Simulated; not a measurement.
## Band structure of ScIr₂

```xyz
6
Lattice="0.0000 3.6740 3.6740 3.6740 0.0000 3.6740 3.6740 3.6740 0.0000" Properties=species:S:1:pos:R:3 pbc="T T T"
Sc    3.6740    3.6740    3.6740
Sc    5.5110    5.5110    5.5110
Ir    0.9185    0.9185    0.9185
Ir    0.9185    2.7555    2.7555
Ir    2.7555    2.7555    0.9185
Ir    2.7555    0.9185    2.7555
```

Atoms are numbered in the order listed.

The cell comes from COD entry 2310175, which wasn't checked; take it as a given geometry.

No spin–orbit coupling, which matters for the heavy atoms here.

Method: DFT, PBE, all-electron LAPW, scalar-relativistic.

Numerical set-up: a Γ-centred 7×7×7 k mesh, Fermi–Dirac smearing of 0.08 eV, basis error target 1 meV/atom, no spin polarisation.

Points in fractions of the reciprocal vectors of this cell: Γ (0, 0, 0), X (0.5, 0, 0.5), U (0.625, 0.25, 0.625), K (0.375, 0.375, 0.75), L (0.5, 0.5, 0.5), W (0.5, 0.25, 0.75). The path joins them by straight lines in the order Γ–X–U–K–Γ–L–W–X; legs that retrace an earlier one aren't tabulated. Energies are in eV from the Fermi level.

Task: List the levels at U between -20 and 8.5 eV.

Result: -7.10, -6.18, -5.16, -4.98, -4.74, -4.43, -4.36, -4.31, -4.27, -4.17, -3.56, -3.43, -3.15, -3.07, -2.31, -2.25, -2.04, -2.02, -1.24, -1.14, -0.33, 0.11, 0.75, 0.81, 1.61, 1.66, 2.17, 2.35, 2.68, 2.82, 2.97, 3.15, 3.36, 4.01, 4.93, 7.27, 8.14.

Task: List the levels at W between -20 and 8.5 eV.

Result: -6.59 (×2), -5.08 (×2), -4.55 (×2), -4.52 (×2), -4.01 (×2), -3.49 (×2), -3.07 (×2), -2.59 (×2), -1.64 (×2), -1.60 (×2), 0.08 (×2), 0.89 (×2), 1.70 (×2), 2.06 (×2), 2.84 (×2), 2.98 (×2), 3.24 (×2), 6.74 (×2), 7.84 (×2).

Task: List the levels at X between -20 and 8.5 eV.

Result: -6.79 (×2), -4.74 (×2), -4.55 (×2), -4.42 (×2), -3.60 (×2), -3.56 (×2), -2.95 (×2), -2.82 (×2), -2.68 (×2), -0.70 (×2), -0.57 (×2), 0.42 (×2), 1.84 (×2), 2.58 (×2), 2.90 (×2), 3.21 (×2), 3.75 (×2), 5.09 (×2).

Task: What is the band gap?

Result: none: bands cross the Fermi level, a metal.

Run time: the run behind this (6 atoms in its input) needed 47 s of wall time on 2 threads (processor not recorded). The program was a development build.
